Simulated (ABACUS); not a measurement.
NbTe2:

```
Te Nb
1.0
     3.72046    0.00000    0.00000
    -1.86023    3.22202    0.00000
     0.00000    0.00000    7.14827
Te Nb
2 1
Direct
  0.33333 0.66667 0.25437
  0.66667 0.33333 0.74563
  0.00000 0.00000 0.00000
```

Measurements of this composition are mostly on another form, of space group No. 12.

```yaml
Program: ABACUS 3.10.1
Task: single point
Functional: PBE
Potentials_or_basis: PseudoDojo NC SR 0.4.1 PBE standard
Cutoff: 1361 eV
Density_cutoff: 5442 eV
Basis: DZP LCAO (the cutoffs set its grid)
k_mesh: 8 × 8 × 4
Occupations: fermi-dirac, width 0.05 eV
Spin: no spin polarisation
```

On this cell: pressure 1.4 GPa; largest force 0.319 eV/Å; band gap on the k mesh none (metal or under the smearing width).

The same run follows on a disturbed copy (atoms moved at random, drawn with an rms of 0.05 Å):

```
CELL_PARAMETERS angstrom
3.72046 0.00000 0.00000
-1.86023 3.22202 0.00000
0.00000 0.00000 7.14827
ATOMIC_POSITIONS crystal
Te 0.33429 0.67666 0.25116
Te 0.67594 0.34340 0.74120
Nb 0.00660 0.00327 0.99994
```

Q: What changes?

A: The energy (extrapolated to zero smearing) moves by +2.6 meV/atom; pressure 1.2 GPa; largest force 0.538 eV/Å; band gap on the k mesh none (metal or under the smearing width).

Forces on the atoms (eV/Å):
```
Te   0.162 -0.085  0.506
Te  -0.020 -0.070 -0.054
Nb  -0.142  0.156 -0.452
```

Stress tensor (GPa, compression positive):
```
 1.03 -0.25  0.58
-0.25  0.96 -0.04
 0.58 -0.04  1.69
```

Caveats: the atomic orbitals were generated for these runs and aren't a published set; the basis of atomic orbitals isn't converged, which shifts pressures, moduli and gaps; this functional lacks dispersion, which binds the layers, so the pressure and a relaxed spacing across them are unreliable (some runs).

Cost: of two timed runs behind this (PBE single point; inputs of 3 atoms), the shorter took 5.5 s of wall time and the longer 7.9 s, on 4 MPI ranks of Intel Xeon Platinum 8581C (Emerald Rapids). Launch command: `OMP_NUM_THREADS=1 mpirun -np 4 abacus > log`. The hosts were shared, so the times are rough.
